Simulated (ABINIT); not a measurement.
CsI in ABINIT: the effect of potentials

CsI:

```
Cs I
1.0
     4.56670    0.00000    0.00000
     0.00000    4.56670    0.00000
     0.00000    0.00000    4.56670
Cs I
1 1
Cartesian
  0.0000 0.0000 0.0000
  2.2833 2.2833 2.2833
```

Alike in all runs:

```yaml
Program: ABINIT 10.8.3 (patched build)
Task: band structure
Functional: r2SCAN
k_mesh: 6 × 6 × 6
Occupations: fermi-dirac, width 0.05 eV
Spin: no spin polarisation
```

```tsv
potentials	cutoff	gap on the mesh (eV)	pressure (GPa)
Unnamed-code PAW PBE default generated set, frozen core	490 eV	4.62	0.4
JTH PAW PBE v2.0	653 eV	4.60	0.3
SG15 NC PBE v1.2	1143 eV	4.55	0.2
PseudoDojo NC SR PBE v0.4.1 standard	1143 eV	?	?
```

Q: What does the run with potentials PseudoDojo NC SR PBE v0.4.1 standard give?

A: gap on the mesh 4.41 eV; pressure 0.1 GPa.

Caveats: spin-orbit coupling is left out, which moves the levels of the heavy elements; the PAW data sets were made with another functional, which shifts forces and pressure a little (some runs); the potentials were made for another functional, which shifts forces and pressure (some runs); a meta-GGA on potentials with a model core is unreliable (some runs).

The runs don't all hold the same shells in valence.

Time and hardware: 4 timed runs behind this (r2SCAN band structure; inputs of 2 atoms) needed 42 s to 6.7 min of wall time each, on 4 MPI ranks of Arm Neoverse V2. Launch command: `mpirun --bind-to none -np 4 abinit run.abi > log 2>&1`. The hosts were shared, so the times are rough.
